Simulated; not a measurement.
# PtTe

The computed numbers are results of r²SCAN, scalar-relativistic (collinear spin) in a plane-wave PAW code at 500 eV, Γ-centred 10×10×10 mesh, 0.05 eV Gaussian smearing. The datasets are the program's generated set soft_2.

```cif
data_structure
_symmetry_space_group_name_H-M 'P 1'
_symmetry_Int_Tables_number 1
_cell_length_a 7.2833
_cell_length_b 7.2833
_cell_length_c 7.2833
_cell_angle_alpha 31.648
_cell_angle_beta 31.648
_cell_angle_gamma 31.648
_cell_volume 94.46
loop_
_atom_site_label
_atom_site_type_symbol
_atom_site_fract_x
_atom_site_fract_y
_atom_site_fract_z
_atom_site_occupancy
Te1 Te 0.59578 0.59578 0.59578 1
Te2 Te 0.40422 0.40422 0.40422 1
Pt1 Pt 0.86936 0.86936 0.86936 1
Pt2 Pt 0.13064 0.13064 0.13064 1
```

The chain of runs began from a cell as deposited in COD, expanded in volume. Of that entry: the entry's cell lengths or inner coordinates differ somewhat from later room-temperature determinations.

The cell is relaxed to zero pressure at this level.

```yaml
Space_group: R-3m (No. 166)
Volume: 23.61 Å³/atom
Band_gap: zero (metallic)
Magnetic_state: non-magnetic
Site_spin_moments: none
Bader_charges: Te 0.38; Pt -0.38 e
Formation_energy_from_the_elements_0_K_uncorrected: -0.38 eV/atom
```

Q: Fill in the density of states at the Fermi level (r²SCAN).

A: 0.46 states/(eV·atom).

**What was measured.** A cell as deposited of trigonal PtTe (space group R-3m), temperature not stated, from the Crystallography Open Database (1990), has a, c = 3.963, 19.980 Å and 22.65 Å³/atom.

**Comparison.** The computed cell (3.972, 20.739 Å, 23.61 Å³/atom) differs from the database's by +4.3 % in volume, about +1.4 % in length. The axes miss by +0.2 %, +3.8 %. The static lattice lacks zero-point motion and thermal expansion, so this level's own overestimate is larger than the figure. Spin–orbit coupling, left out, also moves the volume of such heavy elements' compounds.

For elements this heavy, spin–orbit coupling would shift levels and gaps; it isn't included here. The structure is layered, and this functional has no dispersion term, so the layers' spacing is poorly fixed, often too long, and so is what hangs on it.

Run time: the run behind this (4 atoms in its input, 2 SCF iterations) took 1.8 min on 4 threads of Arm Neoverse V2, with a peak memory of 2 GiB. The command was `dft run input.yaml --threads 4 --pin off --max-ram 7168MiB --backend cpu --events-out ev --progress --plain --runs-dir out`. The host was shared, so the time is rough. The program was a development build.
